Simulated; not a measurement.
**InRh at several levels of theory**

One geometry, relaxed with PBE, and single points on it; plane waves with PAW potentials, scalar-relativistic unless the row names spin-orbit coupling. No spin polarisation. Meshes are on the primitive cell of 2 atoms. Gaps are the least over mesh and band path; pressure is positive in compression. Smearing is Gaussian, 0.10 eV.

```cif
data_structure
_symmetry_space_group_name_H-M 'P 1'
_symmetry_Int_Tables_number 1
_cell_length_a 3.2370
_cell_length_b 3.2370
_cell_length_c 3.2370
_cell_angle_alpha 90.000
_cell_angle_beta 90.000
_cell_angle_gamma 90.000
_cell_volume 33.92
loop_
_atom_site_label
_atom_site_type_symbol
_atom_site_fract_x
_atom_site_fract_y
_atom_site_fract_z
_atom_site_occupancy
In1 In 0.50000 0.50000 0.50000 1
Rh1 Rh 0.00000 0.00000 0.00000 1
```

```tsv
level	cutoff (eV)	k mesh	gap (eV)	pressure (GPa)	rough cost with bands (core-min)
PBE	420	14×14×14	0	0.0	0.3
```

Question: What do r2SCAN, PBE with spin-orbit coupling, LDA give on the same cell?

Answer:
| level | cutoff (eV) | k mesh | gap (eV) | pressure (GPa) | rough cost with bands (core-min) |
| --- | --- | --- | --- | --- | --- |
| r2SCAN | 500 | 14×14×14 | 0 | -4.9 | 0.5 |
| PBE with spin-orbit coupling | 420 | 14×14×14 | 0 | 0.0 | 0.8 |
| LDA | 420 | 14×14×14 | 0 | -11.3 | 0.3 |

Hardware for the timed runs behind this: one thread of Arm Neoverse V2. The hosts were shared, and the program was a development build.
